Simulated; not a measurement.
## Mg3Zn under changes of volume

One of the cells (20.452 Å³/atom); the others are scaled copies at fixed shape and fractional positions:

```xyz
4
Lattice="-1.5656 5.0014 2.6120 1.5656 -5.0014 2.6120 1.5656 5.0014 -2.6120" Properties=species:S:1:pos:R:3 pbc="T T T"
Zn    1.5656    0.0000    0.8862
Mg    0.0000    7.5859    0.0236
Mg    0.0000    2.4169    0.0236
Mg    0.0000    0.0000    3.4201
```

The cell comes from a database or a generator and needn't be the stable form of this composition.

```yaml
Program: an electronic-structure code
Functional: PBE
Potentials_or_basis: built-in PAW
Cutoff: "420 eV (not typed: the program's choice for these potentials)"
k_mesh: 10 × 10 × 10
Occupations: fermi-dirac, width 0.05 eV
Spin: no spin polarisation
```

```csv
volume (Å³/atom),energy over the lowest point (meV/atom),pressure (GPa),largest force (eV/Å)
19.225,?,?,?
19.634,5.40,2.0,0.106
20.043,1.54,1.1,0.102
20.452,0.00,0.2,0.098
20.861,0.55,-0.6,0.095
21.270,2.99,-1.3,0.091
21.679,7.12,-1.9,0.088
```

**Question.** What does the run at 19.225 Å³/atom give?

**Answer.** Energy over the lowest point 11.84 meV/atom; pressure 3.1 GPa; largest force 0.110 eV/Å.

Worked out: A Birch-Murnaghan fit of order 3 (a polynomial in V^(-2/3)) to the other rows has its minimum at 20.54 Å³/atom with B0 = V·E''(V) = 40 GPa and B' = 4.3 at fixed shape and positions, which overstates the stiffness. It gives 11.84 meV/atom at 19.225 Å³/atom, against the run's 11.84, and -dE/dV = 3.1 GPa, against 3.1.

Energies are extrapolated to zero smearing.

Timing: 7 timed runs behind this (PBE single point; inputs of 4 atoms) took 15 to 23 s of wall time each (median 17 s), on 2 threads of Arm Neoverse V1. Launch command: `dft run input.yaml --threads 2 --pin off --max-ram 5120MiB --backend cpu --events-out ev --progress --plain --runs-dir out`. The hosts were shared, so the times are rough. The program was a development build.
